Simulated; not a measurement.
# Rb3B12H12Br: Coordination and ¹⁰B quadrupole coupling

Cell: a computed structure from the Materials Project (it need not be an observed phase), atoms as given.

Space group R-3m:H (No. 166); a = 10.3576, c = 11.6645 Å, γ = 120.00°.

| site | Wyckoff | site symmetry | x | y | z |
| --- | --- | --- | --- | --- | --- |
| Rb | 9e | .2/m | 0.1667 | 0.3333 | 0.3333 |
| B4 | 18h | .m | 0.4814 | 0.2407 | 0.3606 |
| B8 | 18h | .m | 0.9429 | 0.0571 | 0.1152 |
| H16 | 18h | .m | 0.1748 | 0.8252 | 0.6189 |
| H20 | 18h | .m | 0.0977 | 0.9023 | 0.8028 |
| Br | 3b | -3m | 0.0000 | 0.0000 | 0.5000 |

One atom of each set is listed; the run and its k-mesh use a cell of 28 atoms with edges of 7.13, 7.13, 7.13 Å.

Level of theory: DFT, PBE, plane waves and PAW, scalar-relativistic, 420 eV cutoff, Γ-centred 4×4×4 k-points, Fermi–Dirac smearing 0.05 eV.

Q(¹⁰B) = 84.59 mb.

**Question.** Order the B environments from the weakest to the strongest quadrupole coupling.
A. B8: 1 H at 1.20 Å, 5 B at 1.78 Å
B. B4: 1 H at 1.21 Å, 5 B at 1.78 Å

**Answer.** B (1.35 MHz, η = 0.03), A (1.54 MHz, η = 0.03).

At B4 and B8 V_zz points along its shortest bond, to H (within 2°) in each case.

Run time: the run behind this (28 atoms in its input) took 62 s of wall time on one thread of Arm Neoverse N1, with a peak memory of 0.76 GiB. The command was `dft run input.yaml --threads 1 --pin off --max-ram 2560MiB --backend cpu --events-out ev --progress --plain --runs-dir out`. The host was shared with other jobs. The program was a development build.
